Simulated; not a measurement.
**BeCo (Pm-3m)**

All numbers below come from an electronic-structure code, DFT PBE, scalar-relativistic, plane waves, PAW.

Plane waves to 420 eV, a k mesh through Γ of 16×16×16 on the computed 2-atom cell and Gaussian smearing (0.10 eV); collinear spin from starting moments 0 0.47 μB.

The structure is relaxed at this level of theory with its symmetry kept. Whether it is the stable form of this composition wasn't checked.

```cif
data_structure
_symmetry_space_group_name_H-M 'Pm-3m'
_symmetry_Int_Tables_number 221
_cell_length_a 2.5928
_cell_length_b 2.5928
_cell_length_c 2.5928
_cell_angle_alpha 90.000
_cell_angle_beta 90.000
_cell_angle_gamma 90.000
_cell_volume 17.43
loop_
_atom_site_label
_atom_site_type_symbol
_atom_site_symmetry_multiplicity
_atom_site_Wyckoff_symbol
_atom_site_fract_x
_atom_site_fract_y
_atom_site_fract_z
_atom_site_occupancy
Be1 Be 1 a 0.00000 0.00000 0.00000 1
Co1 Co 1 b 0.50000 0.50000 0.50000 1
```

Question: Formation energy from the elements' standard states (uncorrected)?

Answer: -0.298 eV/atom.

Question: Density of states at the Fermi level?

Answer: 1.84 states/eV per cell.

Question: Löwdin character within 0.5 eV of the Fermi level?

Answer: Co 3d 90 %, unprojected 5 %.

Question: Bulk modulus?

Answer: 199 GPa.

Question: Its pressure derivative?

Answer: 4.1.

Question: Bader charges (e)?

Answer: Be (1 in the cell) 1.43, Co (1 in the cell) -1.43.

Question: Total moment?

Answer: 0.40 μB per cell.

Question: Site moments (μB; atoms counted from 1 over the whole cell)?

Answer: Co (atom 2) 0.43.

Only this magnetic start was tried.

Timing: 10 of the runs behind this (inputs of 2 atoms) needed 4 to 45 s of wall time each (median 7 s), on one thread of Arm Neoverse V1 or Arm Neoverse V2 (where recorded). For example: PBE single point (6 runs), 6.7 to 7.3 s each; PBE cell relaxation, 33 s. This isn't a like-for-like benchmark. Some hosts were shared, and the program was a development build.
